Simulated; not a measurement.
CuPd (Skaergaardite):

```xyz
2
Lattice="2.9880 0.0000 0.0000 0.0000 2.9880 0.0000 0.0000 0.0000 2.9880" Properties=species:S:1:pos:R:3 pbc="T T T"
Pd    1.4940    1.4940    1.4940
Cu    0.0000    0.0000    0.0000
```

A run of the program on this cell left the log below. Logs are shortened: lines on timing, memory, paths and dates and some standing lists are left out, and cuts for length are marked.

```text
Warning: RAYON_NUM_THREADS=2 ignored (pool sized by the plan → 2); use --threads N
Engine: dft, x86_64-unknown-linux-gnu
Pseudopotentials: kind: paw
Pseudopotential: Pd, paw, valence charge 18, recommended cutoff 420 eV (normal), Pd.paw
Pseudopotential: Cu, paw, valence charge 19, recommended cutoff 420 eV (normal), Cu.paw
Functional definition: PBEsol
  exchange = pbesol_x
  correlation = pbesol_c
Crystal: 2 atoms, lattice volume = 26.677 Å³
Basis set: ecut = 420 eV, 485 PW (Γ), exchange–correlation on 40×40×40 points (8 copies of the dense FFT grid, shifted against one another)
Bands: 23, of which v1, the nominal top of the filled ones, is band 19 counted from 1 (18 counted from 0)
Symmetry: 48 space group operations
Space group: Pm-3m (ITA 221), of the structure as read, at distance tolerance 3.0e-5 Å
k-points: 35 of 729
Non-local potential: Pd, projectors of the file, l = 0: 2, l = 1: 2, l = 2: 2, l = 3: 1
Non-local potential: Cu, projectors of the file, l = 0: 3, l = 1: 2, l = 2: 3, l = 3: 1
PAW form: soft (Blöchl's): semilocal exchange-correlation on the pseudo side does not see the compensation charge
PAW frozen core: Pd, regenerated for the run's functional, and the local potential with it (the file was generated under x = pbe(κ = 0.804, μ = 0.2195149727645171), c = pbe(β = 0.06672455060314922))
PAW frozen core: Cu, regenerated for the run's functional, and the local potential with it (the file was generated under x = pbe(κ = 0.804, μ = 0.2195149727645171), c = pbe(β = 0.06672455060314922))
PAW one-centre angular grid: Pd, 590 points (default); XC on 64 Gauss nodes
PAW one-centre angular grid: Cu, 590 points (default); XC on 64 Gauss nodes
Initial density: superposition of atomic densities (neutral atoms: chi_scale 0, normalization atom), corrected by the library's trained network
Initial wavefunctions: pseudopotential atomic-orbital guess
Functional: x = pbesol(κ = 0.804, μ = 0.12345679012345678), c = pbesol(β = 0.046)
SCF iter   1: F=—  HF=-13495.633791 eV  |F-HF|=—  |Δ(HF+E_count)|=         —  Δρ=1.53e-2  dr2=3.70e-2  ethr=1.77e-3  ⟨swp⟩=5.9  Hψ=3293  notcnv=0
preconditioner: auto → none  [metal: Δε(μ)=0.020 eV  Ē_g=10.567 eV  σ=0.050 eV  W_gap=0.10  n_scr=6 (ndim 8)  ℏωp=32.9 eV  f_vac=0.000  D(μ)=1.71/eV (n_scr^D=18)  sad-step TF]
[... 38 lines left out ...]
Internal energy: -13495.621853 eV  (E = F + TS)
E sigma→0 (E₀):  -13495.628841 eV
Entropy (-TS):   -0.013976 eV (-6.988 meV/atom)
Fermi energy:    18.427183 eV
--- Per-component energies (eV) ---
  E_band       = -469.850204
  E_kinetic    = 815.003296
  E_local      = -5802.794945  (includes V_loc(G=0)·N_el)
  E_nonlocal   = 612.380920
  E_hartree    = 2506.885240
  E_xc         = -257.041637
  E_vxc        = -327.012377  (∫ρ·V_xc dr)
  E_paw        = -5312.433774  (= ΣΔE_a)
  E_vpaw       = -781.198199  (= ΣTr[D̂ρ^β])
  E_aug_tail   = 0.000569  (compensation charges beyond the density's cutoff)
  E_ewald      = -6058.130249
  E_core_change = 0.508726  (= ΣΔE_core)
  E_smearing   = -0.013976  (= −TS)
  E_closure    = -0.000000  (closes the sum)
  Σ components = -13495.635829   (vs F -13495.635829, Δ=0.00e0)
--- Forces (eV/Å), atoms counted from 1 ---
  atom   1  Pd     0.00000000     0.00000000    -0.00000000
  atom   2  Cu     0.00000000     0.00000000     0.00000000
  max |Σ_I F_I| component: 7.84e-29 eV/Å
--- Stress (GPa, compression-positive) ---
        0.046634      -0.000000      -0.000000
       -0.000000       0.046634      -0.000000
       -0.000000      -0.000000       0.046634
  P = ⅓ Tr σ = 0.0466 GPa (0.466 kbar)
--- Band table (eV; the first three rows and the last of 35) ---
  k-point 0: bands = ["-93.0194", "-65.3475", "-50.5460", "-50.5460", "-50.5460", "-31.0576", "-31.0576", "-31.0576", "10.3987", "13.7268", "13.7268", "15.9169", "15.9169", "15.9169", "17.3086", "17.3086", "18.3189", "18.3189", "18.3189", "27.4223", "27.4223", "27.4223", "34.6570"]
  k-point 1: bands = ["-93.0193", "-65.3468", "-50.5470", "-50.5459", "-50.5459", "-31.0697", "-31.0567", "-31.0567", "10.6410", "13.8246", "13.8500", "15.9147", "15.9147", "15.9813", "17.2063", "17.3491", "18.0929", "18.0929", "18.2477", "26.0832", "27.9199", "27.9199", "34.4651"]
  k-point 2: bands = ["-93.0192", "-65.3448", "-50.5497", "-50.5456", "-50.5456", "-31.1004", "-31.0545", "-31.0545", "11.3356", "14.1060", "14.1581", "15.9243", "15.9243", "16.1663", "16.9125", "17.4604", "17.5636", "17.5636", "18.0454", "23.6309", "29.2544", "29.2544", "33.9891"]
  k-point 34: bands = ["-93.0180", "-65.3280", "-50.5536", "-50.5535", "-50.5535", "-31.1378", "-31.1377", "-31.1377", "14.2897", "14.4243", "14.4243", "15.7126", "15.7126", "15.7235", "17.1901", "17.1901", "18.1670", "18.1670", "24.3799", "25.3183", "26.0758", "26.0758", "28.5688"]
--- Relaxed structure (2 steps of the walk, 2 accepted, 1 SCFs on fresh bases) ---
  F+E_penalty+E_count = -13495.63582896 eV   max|allowed force component| = 3.813e-29 eV/Å   (the final SCF, on the basis selected at the relaxed cell)
  cell:  # Å, volume = 25.9796 Å³
    - [2.9617196973675286, 1.4444474582904269e-34, -1.6049416203226964e-34]
    - [1.4444474582904269e-34, 2.9617196973675286, -3.209883240645393e-35]
    - [-1.6049416203226964e-34, -3.209883240645393e-35, 2.9617196973675286]
  atoms:
    - { symbol: Pd, position: [0.5000000000000001, 0.5000000000000001, 0.5000000000000001] }
    - { symbol: Cu, position: [0.0, -6.714113204161215e-37, 6.714113204161215e-37] }
```

Problem. Write the input and the command behind it.

Solution. Relaxation of cell and atoms with PBEsol, no spin polarisation. The files as run (others can give the same):

input.yaml
```yaml
crystal:
  lattice:
    - [2.988, 0.0, 0.0]
    - [0.0, 2.988, 0.0]
    - [0.0, 0.0, 2.988]
  atoms:
    - { symbol: Pd, position: [0.5, 0.5, 0.5] }
    - { symbol: Cu, position: [0.0, 0.0, 0.0] }
hamiltonian:
  xc: pbesol
  pseudopotentials: { kind: paw }
kpoints:
  mp_grid: { grid: [9, 9, 9] }
scf:
  occupations: { method: fermi_dirac, width: 0.05 }
output:
  forces: true
  stress: true
  eigenvalues: true
relax:
  f_tol: 0.01
  max_steps: 40
  cell: { stress_tol: 0.05 }
```

Potentials or basis: built-in PAW.
Command:
```bash
$ dft run input.yaml --threads 2 --pin off --max-ram 5632MiB --backend cpu --events-out ev --progress --plain --runs-dir out
```

Caveat: the plane-wave basis is chosen anew once the cell has moved, so the energies of steps on either side of that aren't comparable; the PAW data sets come from PBE, with cores solved anew for the run's functional, which leaves a small shift of forces and pressure.

Cost: the PBEsol cell relaxation behind this (2 atoms in its input) took 2.6 s (wall time) on 2 threads of Intel Xeon Platinum 8259CL (Skylake/Cascade Lake), with a peak memory of 0.38 GiB. The host was shared, so the time is rough. The program was a development build.
